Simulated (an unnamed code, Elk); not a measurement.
# Bonding profile in SrCd

```
Sr Cd
1.0
     4.03563    0.00000    0.00000
     0.00000    4.03563    0.00000
     0.00000    0.00000    4.03563
Sr Cd
1 1
Direct
  0.50000 0.50000 0.50000
  0.00000 0.00000 0.00000
```

Atom numbers follow the list: Sr1, Cd2.

Structure from Materials Project entry mp-30496 (possibly hypothetical), not relaxed further.

The calculation used DFT, PBE, all-electron APW+lo, Dirac cores, scalar-relativistic bands in Elk 11.2.3 with local patches.

Settings: a Γ-centred 8×8×8 k mesh, Fermi–Dirac smearing of 0.0816 eV, R·Kmax = 8 on the mean sphere radius, lmax = 10, no spin polarisation; local orbitals for empty d or f shells were added to the species files; the unnamed code's LAPW agrees with Elk's plain run of this crystal in finding no gap (where the two part, Elk's levels and gaps are left out).

The line runs from the nucleus of Cd2 to its nearest neighbour, Sr1 or a periodic image of it, 3.495 Å away.

Sphere radii: Sr 2.60, Cd 2.60 bohr.

The ELF can kink where the line crosses a sphere's surface.

Rows next to the minimum are withheld:

```json
{"x (Å)": "0.118", "density (e/Å³)": "616", "ELF": "0.48"}
{"x (Å)": "0.237", "density (e/Å³)": "85", "ELF": "0.48"}
{"x (Å)": "0.355", "density (e/Å³)": "21.8", "ELF": "0.35"}
{"x (Å)": "0.474", "density (e/Å³)": "13.5", "ELF": "0.75"}
{"x (Å)": "0.592", "density (e/Å³)": "6.66", "ELF": "0.71"}
{"x (Å)": "0.711", "density (e/Å³)": "3.04", "ELF": "0.56"}
{"x (Å)": "0.829", "density (e/Å³)": "1.44", "ELF": "0.40"}
{"x (Å)": "0.948", "density (e/Å³)": "0.742", "ELF": "0.29"}
{"x (Å)": "1.066", "density (e/Å³)": "0.425", "ELF": "0.24"}
{"x (Å)": "1.185", "density (e/Å³)": "0.27", "ELF": "0.23"}
{"x (Å)": "1.303", "density (e/Å³)": "0.188", "ELF": "0.25"}
{"x (Å)": "2.369", "density (e/Å³)": "0.311", "ELF": "0.44"}
{"x (Å)": "2.488", "density (e/Å³)": "0.549", "ELF": "0.68"}
{"x (Å)": "2.606", "density (e/Å³)": "0.974", "ELF": "0.80"}
{"x (Å)": "2.725", "density (e/Å³)": "1.66", "ELF": "0.82"}
{"x (Å)": "2.843", "density (e/Å³)": "2.65", "ELF": "0.67"}
{"x (Å)": "2.962", "density (e/Å³)": "4.2", "ELF": "0.28"}
{"x (Å)": "3.080", "density (e/Å³)": "10.4", "ELF": "0.26"}
{"x (Å)": "3.199", "density (e/Å³)": "50", "ELF": "0.72"}
{"x (Å)": "3.317", "density (e/Å³)": "186", "ELF": "0.57"}
```

Task: What are the place and value of the density minimum between the two nuclei?

Result: 0.083 e/Å³, about 1.84 Å from Cd2, where the ELF is 0.12.

Wall-clock times with 2 atoms in the input: unnamed code, 7.3 s on one thread (processor not recorded). The times give a sense of scale. Some hosts were shared, so the times are rough. The unnamed code was a development build.
